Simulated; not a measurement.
**Zone-centre modes in Rb2H6Pt**

Level of theory: DFT PBE, scalar-relativistic, plane waves, PAW. Settings: plane waves to 420 eV, k-mesh 6×6×6 (Γ-centred), Gaussian smearing 0.05 eV. Spin–orbit coupling is left out, which can shift energies with elements as heavy as these. No spin polarisation.

The starting cell (relaxed at this level; it needn't be the usual structure):

```
Rb H Pt
1.0
     0.00000    4.30671    4.30671
     4.30671    0.00000    4.30671
     4.30671    4.30671    0.00000
Rb H Pt
2 6 1
Direct
  0.75000 0.75000 0.75000
  0.25000 0.25000 0.25000
  0.80811 0.80811 0.19189
  0.19189 0.80811 0.19189
  0.80811 0.19189 0.19189
  0.19189 0.19189 0.80811
  0.80811 0.19189 0.80811
  0.19189 0.80811 0.80811
  0.00000 0.00000 0.00000
```

Harmonic modes by finite displacements of 0.02 Å, without the LO–TO term.

Task: At this geometry, is the structure stable against these modes?

Result: Yes: no mode is imaginary beyond 10 cm⁻¹, and only the three translations lie near zero.

Task: List the wavenumbers in cm⁻¹.

Result: 0, 0, 0, 72, 72, 72, 76, 76, 76, 305, 305, 305, 770, 770, 770, 791, 791, 791, 843, 843, 843, 1682, 1682, 1682, 2064, 2064, 2072.

Cost: 1 run of about 1.3 core-minutes, on Arm Neoverse V1 (shared hosts).